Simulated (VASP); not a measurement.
Write the native input for VASP 6.6.1 that does the following.

```
Task                   : relaxation of cell and atoms
Functional             : PBEsol
Dispersion             : D3(BJ)
Potentials or basis    : VASP PAW PBE potentials, release 64 (In_d, As)
Cutoff                 : 600 eV
k mesh                 : 7 × 7 × 4
Occupations            : fermi-dirac, width 0.05 eV
Spin                   : no spin polarisation
Further INCAR settings : ALGO = Normal; EDIFF = 1e-06; IBRION = 2; EDIFFG = -0.02; NSW = 40; ISIF = 3
```

The structure of InAs lies in POSCAR:

```
InAs
1.0
    4.3113997005      0.0000000000      0.0000000000
   -2.1556998503      3.7337816665      0.0000000000
    0.0000000000      0.0000000000      7.0887855800
In As
2 2
Direct
    0.3333333333      0.6666666667      0.0005881400
    0.6666666667      0.3333333333      0.5005881400
    0.3333333333      0.6666666667      0.3749118600
    0.6666666667      0.3333333333      0.8749118600
```

Measurements of this composition are mostly on another form, of space group No. 216.

These files were run (other wordings do the same):

INCAR

```
SYSTEM = InAs
ALGO = Normal
EDIFF = 1E-6
EDIFFG = -0.02
ENCUT = 600
GGA = PS
IBRION = 2
ISIF = 3
ISMEAR = -1
IVDW = 12
LASPH = .True.
LCHARG = .False.
LREAL = .False.
LWAVE = .False.
NELM = 100
NSW = 40
PREC = Accurate
SIGMA = 0.05
```

KPOINTS

```
k-points
0
Gamma
  7 7 4
  0 0 0
```

Potentials or basis: VASP PAW PBE potentials, release 64 (In_d, As).

Run with:

```console
$ cat potpaw_PBE.64/In_d/POTCAR potpaw_PBE.64/As/POTCAR > POTCAR
$ mpirun -np 1 vasp_std > vasp.out
```

Results of the run:

```
Relaxed volume                         : 27.38 Å³/atom
Relaxed cell                           : a = 4.254 Å, b = 4.254 Å, c = 6.990 Å, α = 90.00°, β = 90.00°, γ = 120.00°
Space group after relaxing (to 0.05 Å) : P6_3mc (No. 186)
Energy gained by relaxing              : 8.4 meV/atom
Ionic steps                            : 3
Pressure after relaxing                : 0.0 GPa
Largest force after relaxing           : 0.006 eV/Å
Band gap on the k mesh                 : none (metal or under the smearing width)
Dispersion energy per atom             : -0.318 eV
```

Caveat: the PAW data sets were made with another functional, which shifts forces and pressure a little; pairwise dispersion overbinds metals, which lowers pressure and volume; this crystal is a semiconductor, whose small gap the functional closes, so the metal is an error of the method.

Wall time 2.4 min on 1 thread of Intel(R) Xeon(R) Platinum 8488C (Sapphire Rapids), on a shared host, peak memory 0.32 GiB.
